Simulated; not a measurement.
## LiF (Griceite): the effect of functional

The system is LiF (Griceite).

```
F Li
1.0
     0.00000    2.00048    2.00048
     2.00048    0.00000    2.00048
     2.00048    2.00048    0.00000
F Li
1 1
Direct
  0.50000 0.50000 0.50000
  0.00000 0.00000 0.00000
```

The cell isn't the ideal one: volume scaled by 0.98.

Alike in all runs:

```yaml
Program: an electronic-structure code
Task: single point
Potentials_or_basis: all-electron LAPW, scalar-relativistic
Basis_error_allowed: 0.001 eV/atom
k_mesh: 11 × 11 × 11
Occupations: fermi-dirac, width 0.05 eV
Spin: no spin polarisation
```

One run gave: gap on the mesh 9.08 eV; pressure 0.2 GPa. Which functional did it use?
A. LDA
B. PBEsol
C. r2SCAN

B.

```tsv
functional	cutoff	gap on the mesh (eV)	pressure (GPa)
LDA	290 eV (chosen from the basis error)	9.00	-5.2
PBEsol	291 eV (chosen from the basis error)	9.08	0.2
r2SCAN	292 eV (chosen from the basis error)	10.25	-0.7
```

Caveats: an odd mesh through Γ misses points on the zone boundary, where band edges often lie.

Runs at the PBE level aren't shown here.

Wall times with 2 atoms in the input: LDA single point, 3.9 s; PBEsol single point, 5.7 s; r2SCAN single point, 6.4 s. They ran on one thread of AMD EPYC 7R43 (Zen 3). The times give a sense of scale, and aren't a controlled comparison. The hosts were shared, and the program was a development build.
